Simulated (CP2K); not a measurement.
Input of a CP2K 2026.2 run:

laag_bands.inp

```
&GLOBAL
  PROJECT laag_bands
  RUN_TYPE ENERGY_FORCE
  PRINT_LEVEL LOW
&END GLOBAL
&FORCE_EVAL
  METHOD QS
  STRESS_TENSOR ANALYTICAL
  &DFT
    BASIS_SET_FILE_NAME BASIS_MOLOPT_UCL
    BASIS_SET_FILE_NAME BASIS_MOLOPT_UZH
    POTENTIAL_FILE_NAME GTH_POTENTIALS
    &MGRID
      CUTOFF 450
      REL_CUTOFF 60
      NGRIDS 4
    &END MGRID
    &QS
      METHOD GPW
      EPS_DEFAULT 1.0E-10
    &END QS
    &KPOINTS
      SCHEME MONKHORST-PACK 7 7 7
      GAMMA_CENTERED T
      SYMMETRY T
      SYMMETRY_BACKEND SPGLIB
    &END KPOINTS
    &SCF
      SCF_GUESS ATOMIC
      EPS_SCF 1.0E-6
      MAX_SCF 100
      ADDED_MOS 18
      CHOLESKY OFF
      EPS_EIGVAL 1.0E-7
      &DIAGONALIZATION ON
        ALGORITHM STANDARD
      &END DIAGONALIZATION
      &MIXING ON
        METHOD BROYDEN_MIXING
        ALPHA 0.4
        BETA 1.5
        NBUFFER 8
      &END MIXING
      &SMEAR ON
        METHOD FERMI_DIRAC
        ELECTRONIC_TEMPERATURE [K] 1160.452
      &END SMEAR
    &END SCF
    &XC
      &XC_FUNCTIONAL
        &GGA_X_PBE_SOL
        &END GGA_X_PBE_SOL
        &GGA_C_PBE_SOL
        &END GGA_C_PBE_SOL
      &END XC_FUNCTIONAL
    &END XC
    &PRINT
      &KPOINTS ON
      &END KPOINTS
      &MULLIKEN ON
      &END MULLIKEN
      &MO ON
        ENERGIES T
        OCCUPATION_NUMBERS T
        &EACH
          QS_SCF 0
        &END EACH
        ADD_LAST NUMERIC
      &END MO
      &BAND_STRUCTURE
        FILE_NAME bands.bs
        ADDED_MOS 2
        &KPOINT_SET
          UNITS B_VECTOR
          NPOINTS 10
          SPECIAL_POINT GAMMA 0.00000000 0.00000000 0.00000000
          SPECIAL_POINT X 0.00000000 0.50000000 0.00000000
          SPECIAL_POINT M 0.50000000 0.50000000 0.00000000
          SPECIAL_POINT GAMMA 0.00000000 0.00000000 0.00000000
          SPECIAL_POINT R 0.50000000 0.50000000 0.50000000
          SPECIAL_POINT X 0.00000000 0.50000000 0.00000000
        &END KPOINT_SET
        &KPOINT_SET
          UNITS B_VECTOR
          NPOINTS 10
          SPECIAL_POINT M 0.50000000 0.50000000 0.00000000
          SPECIAL_POINT R 0.50000000 0.50000000 0.50000000
        &END KPOINT_SET
      &END BAND_STRUCTURE
    &END PRINT
  &END DFT
  &SUBSYS
    &CELL
      ABC 3.7600000000 3.7600000000 3.7600000000
      ALPHA_BETA_GAMMA 90.0000000000 90.0000000000 90.0000000000
      PERIODIC XYZ
    &END CELL
    &COORD
      La  1.8800000000 1.8800000000 1.8800000000
      Ag  0.0000000000 0.0000000000 0.0000000000
    &END COORD
    &KIND La
      BASIS_SET TZVP-MOLOPT-SR-GTH-q11
      POTENTIAL GTH-PBE-q11
    &END KIND
    &KIND Ag
      BASIS_SET TZVP-MOLOPT-PBE-GTH-q11
      POTENTIAL GTH-PBE-q11
      POTENTIAL_FILE_NAME POTENTIAL_UZH
    &END KIND
    &PRINT
      &ATOMIC_COORDINATES ON
      &END ATOMIC_COORDINATES
      &CELL ON
      &END CELL
    &END PRINT
  &END SUBSYS
  &PRINT
    &FORCES ON
    &END FORCES
    &STRESS_TENSOR ON
    &END STRESS_TENSOR
  &END PRINT
&END FORCE_EVAL
```

Potentials or basis: GTH_POTENTIALS La GTH-PBE-q11; POTENTIAL_UZH Ag GTH-PBE-q11; TZVP-MOLOPT-SR-GTH, TZVP-MOLOPT-PBE-GTH basis.

The run is started by

```bash
$ OMP_NUM_THREADS=1 cp2k.psmp -i laag_bands.inp -o laag_bands.out
```

(1) Estimate the pressure.

(2) Estimate the band gap on the k mesh.

(3) What does it give for the Mulliken charges?

Results:

(1) 0.5 GPa.

(2) none (metal or under the smearing width).

(3) La +0.19; Ag -0.19 e.

Caveat: the potentials were made for another functional, which shifts forces and pressure; spin-orbit coupling is left out, which moves the levels of the heavy elements; the basis of atomic orbitals isn't converged, which shifts pressures, moduli and gaps.

Time and hardware: the PBEsol band structure behind this (2 atoms in its input) took 74 s (wall time) on one thread of Arm Neoverse V2. The host was shared with other jobs, which can slow a run.
